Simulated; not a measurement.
All cells below were computed with PBE (plane-wave PAW, no spin polarisation, atoms fixed as given).

Question: Rank them by formation energy per atom at these unrelaxed geometries, against the elements' usual phases, most negative first.
A.
CsSb (420 eV, 9×9×9 mesh on the cell that ran, as a rule the primitive one, fermi-dirac 0.0147 eV)
```
Cs Sb
1.0
     0.00000    3.35025    3.35025
     3.35025    0.00000    3.35025
     3.35025    3.35025    0.00000
Cs Sb
1 1
Direct
  0.00000 0.00000 0.00000
  0.50000 0.50000 0.50000
```
B.
MoP (420 eV, 9×9×9 mesh on the cell that ran, as a rule the primitive one, methfessel-paxton 0.0134 eV)
```cif
data_structure
_symmetry_space_group_name_H-M 'I4mm'
_symmetry_Int_Tables_number 107
_cell_length_a 3.4745
_cell_length_b 3.4745
_cell_length_c 5.4081
_cell_angle_alpha 90.000
_cell_angle_beta 90.000
_cell_angle_gamma 90.000
_cell_volume 65.29
loop_
_atom_site_label
_atom_site_type_symbol
_atom_site_symmetry_multiplicity
_atom_site_Wyckoff_symbol
_atom_site_fract_x
_atom_site_fract_y
_atom_site_fract_z
_atom_site_occupancy
Mo1 Mo 2 a 0.00000 0.00000 0.00000 1
P1 P 2 a 0.50000 0.50000 0.07200 1
```
C.
SbTeI (420 eV, 3×3×5 mesh on the cell that ran, as a rule the primitive one, fermi-dirac 0.1 eV)
```
CELL_PARAMETERS angstrom
7.65310 0.00000 0.00000
0.41361 6.03058 3.97459
-1.19109 -1.02687 3.97459
ATOMIC_POSITIONS crystal
Sb 0.75337 0.51507 0.61913
Sb 0.24663 0.48493 0.38087
Te 0.09445 0.25352 0.92048
Te 0.90555 0.74648 0.07952
I 0.63647 0.20036 0.21804
I 0.36353 0.79964 0.78196
```

Answer: C (-0.23 eV), B (0.03 eV), A (0.83 eV).

Origins: CsSb, a known structure type with other elements, at an estimated volume; SbTeI, a database entry at a rescaled volume; MoP, a known structure type with other elements, at an estimated volume. Caveats for one or more cells: many states at the Fermi level without spin polarisation, so a magnetic state may lie lower; the Fermi level lies in a narrow band between gaps, which spin or distortion may split; an odd or shifted mesh can miss the band edges, so this level's true gap may be smaller; no spin-orbit coupling, which can shift this gap by tenths of an eV.

Cost: 3 timed runs behind this (inputs of 2 to 6 atoms) needed 8 to 86 s of wall time each, on one thread (processor not recorded). The program was a development build.
